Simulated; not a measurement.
Runs of the program on EuCo2P2. It takes space group I4/mmm (No. 139, tetragonal). Conventional cell: a = 3.782 Å, b = 3.782 Å, c = 10.870 Å, α = 90.00°, β = 90.00°, γ = 90.00°. Around Eu (site symmetry 4/mmm) lie 8 P at 3.12 Å and 8 Co at 3.31 Å. Co (site symmetry -4m2) has 4 P at 2.19 Å as nearest neighbours. P (site symmetry 4mm) has 4 Co at 2.19 Å as nearest neighbours. The cell is a database's computed one.

```csv
task,level,cell,smearing,points for each segment of the path,gap on the mesh (eV),pressure (GPa),moment (μB),relaxed volume (Å³/atom),largest force (eV/Å)
band structure,BLYP,as given,fermi-dirac 0.05 eV,14,none,8.6,7.77,-,(b)
relaxation of cell and atoms,BLYP,relaxed,fermi-dirac 0.05 eV,-,-,0.0,7.71,(a),-
relaxation of cell and atoms,revPBE,relaxed,fermi-dirac 0.05 eV,-,-,0.0,7.69,15.88,-
single point,PBE,as given,gaussian 0.012 eV,-,none,1.3,7.78,-,0.63
```

Alike in all rows: potentials or basis built-in PAW; spin collinear, ferromagnetic start; k mesh 10 × 10 × 10; cutoff (eV) 420.

Task: Fill in the values left out.

Result: (a) 16.78; (b) 0.76.

Caveats: spin-orbit coupling is left out, which moves the levels of the heavy elements; without U or exact exchange the f levels are misplaced, which can close gaps and shift moments and volumes; the PAW data sets come from PBE, with cores solved anew for the run's functional, which leaves a small shift of forces and pressure (some runs); the plane-wave basis is chosen anew once the cell has moved, so the energies of steps on either side of that aren't comparable (some runs).

A k mesh can miss the band edges, and the runs leave out spin-orbit coupling on Eu.

A gap of «none» marks a metal or a gap under the smearing width.

Wall time of the runs with 5 atoms in the input: PBE single point, 27 s; BLYP band structure, 38 s; revPBE cell relaxation, 94 s; BLYP cell relaxation, 2.6 min. They ran on 2 threads of AMD EPYC 9R14 (Zen 4). Launch command: `dft run input.yaml --threads 2 --pin off --max-ram 5632MiB --backend cpu --events-out ev --progress --plain --runs-dir out`. The times give a sense of scale, and aren't a controlled comparison. The hosts were shared, and the program was a development build.
